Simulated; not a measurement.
**LiTaO3: what each run costs**

Cell: 10 atoms, space group R3c, a = 5.474 Å, b = 5.474 Å, c = 5.474 Å, α = 56.17°, β = 56.17°, γ = 56.17°.

All runs are DFT with the program on 1 thread of AMD EPYC 9R45 96-Core Processor (Zen 5) (x86_64; 48 cores open to the job, memory cap 3.0 GiB, no GPU), a shared host.

(1) Rank the runs by wall time, shortest first.
A. core holes on 2 sites, PBE, 420 eV, 3×3×3 k-points, fixed occupations, 40 atoms
B. dielectric tensor by linear response, PBE, 420 eV, 5×5×5 k-points, fixed occupations
C. relaxation of the ions, PBE, 420 eV, 5×5×5 k-points, smearing 0.02 eV

Results:

(1) C (14 s, 0.49 GiB), B (61 s, 0.92 GiB), A (4 min, 2 GiB).
